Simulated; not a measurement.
## Time and memory for K3HS2O8

```yaml
crystal:
  lattice:
    - [7.3504, -2.8405, 0.0]
    - [7.3504, 2.8405, 0.0]
    - [-2.2079607106, 0.0, 9.5250391737]
  atoms:
    - { symbol: K, position: [0.7559, 0.2441, 0.25] }
    - { symbol: K, position: [0.2441, 0.7559, 0.75] }
    - { symbol: K, position: [0.03844, 0.57304, 0.34804] }
    - { symbol: K, position: [0.42696, 0.96156, 0.15196] }
    - { symbol: K, position: [0.96156, 0.42696, 0.65196] }
    - { symbol: K, position: [0.57304, 0.03844, 0.84804] }
    - { symbol: H, position: [0.5, 0.5, 0.0] }
    - { symbol: H, position: [0.5, 0.5, 0.5] }
    - { symbol: S, position: [0.15666, 0.61126, 0.03823] }
    - { symbol: S, position: [0.38874, 0.84334, 0.46177] }
    - { symbol: S, position: [0.84334, 0.38874, 0.96177] }
    - { symbol: S, position: [0.61126, 0.15666, 0.53823] }
    - { symbol: O, position: [0.32352, 0.37034, 0.09827] }
    - { symbol: O, position: [0.62966, 0.67648, 0.40173] }
    - { symbol: O, position: [0.67648, 0.62966, 0.90173] }
    - { symbol: O, position: [0.37034, 0.32352, 0.59827] }
    - { symbol: O, position: [0.9242, 0.81502, 0.10803] }
    - { symbol: O, position: [0.18498, 0.0758, 0.39197] }
    - { symbol: O, position: [0.0758, 0.18498, 0.89197] }
    - { symbol: O, position: [0.81502, 0.9242, 0.60803] }
    - { symbol: O, position: [0.10782, 0.58774, 0.88652] }
    - { symbol: O, position: [0.41226, 0.89218, 0.61348] }
    - { symbol: O, position: [0.89218, 0.41226, 0.11348] }
    - { symbol: O, position: [0.58774, 0.10782, 0.38652] }
    - { symbol: O, position: [0.30014, 0.67942, 0.06161] }
    - { symbol: O, position: [0.32058, 0.69986, 0.43839] }
    - { symbol: O, position: [0.69986, 0.32058, 0.93839] }
    - { symbol: O, position: [0.67942, 0.30014, 0.56161] }
kpoints:
  mp_grid: { grid: [4, 4, 2] }
scf:
  occupations: { method: fermi_dirac, width: 0.02 }
hamiltonian:
  xc: pbe
  pseudopotentials: { kind: paw }
output:
  forces: true
  stress: true
  populations: true
  efg:
    quadrupole_moments_barn: { K: 0.0603, H: 0.00285783, S: -0.0694, O: -0.02558 }
    contact_densities: true
```

```sh
dft run input.yaml --threads 1 --pin off --max-ram 3072MiB --backend cpu --events-out ev --progress --plain --runs-dir out
```

It runs on 1 thread of Arm Neoverse V2 (aarch64; 8 cores open to the job, memory cap 3.0 GiB, no GPU), a shared host with a load of 0.6 a core.

Q: Estimate the wall time and the peak memory.

A: About 62 s of wall time (62 s of CPU time) and 0.96 GiB. The run holds 176 valence electrons in 116 bands, about 7755 plane waves a k-point and 14 irreducible k-points, and took 8 SCF iterations. Times on a shared host vary by tens of per cent.
